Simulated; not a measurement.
WO3:

```
CELL_PARAMETERS angstrom
5.30310 0.00000 0.00000
0.00000 5.30310 0.00000
0.00000 0.00000 3.93480
ATOMIC_POSITIONS crystal
W 0.00000 0.50000 0.06640
W 0.50000 0.00000 0.93360
O 0.00000 0.50000 0.50600
O 0.50000 0.00000 0.49400
O 0.25000 0.25000 0.00000
O 0.75000 0.25000 0.00000
O 0.75000 0.75000 0.00000
O 0.25000 0.75000 0.00000
```

Base run:

```yaml
Program: an electronic-structure code
Functional: revPBE
Potentials_or_basis: built-in PAW
Cutoff: "420 eV (not typed: the program's choice for these potentials)"
k_mesh: 5 × 5 × 7
Occupations: fermi-dirac, width 0.05 eV
Spin: no spin polarisation
```

Its results: band gap on the k mesh 0.68 eV, indirect (least direct gap 0.69 eV); pressure 10.2 GPa; largest force 1.056 eV/Å.

The run is repeated on the same cell with these changes: functional from revPBE to RPBE. What comes out?

Band gap on the k mesh 0.69 eV, indirect (least direct gap 0.70 eV); pressure 11.1 GPa; largest force 1.065 eV/Å.

Caveats: spin-orbit coupling is left out, which moves the levels of the heavy elements; the cell was measured hot, at 1200 K; the PAW data sets come from PBE, with cores solved anew for the run's functional, which leaves a small shift of forces and pressure; forces of over 1 eV/Å show positions far from the minimum, so gaps and moduli don't describe the material at rest.

Wall times with 8 atoms in the input: revPBE band structure, 5.7 s; RPBE band structure, 6.2 s. They ran on 4 threads of Arm Neoverse V2. Launch command: `dft run input.yaml --threads 4 --pin off --max-ram 11264MiB --backend cpu --events-out ev --progress --plain --runs-dir out`. This isn't a like-for-like benchmark. The hosts were shared with other jobs. The program was a development build.
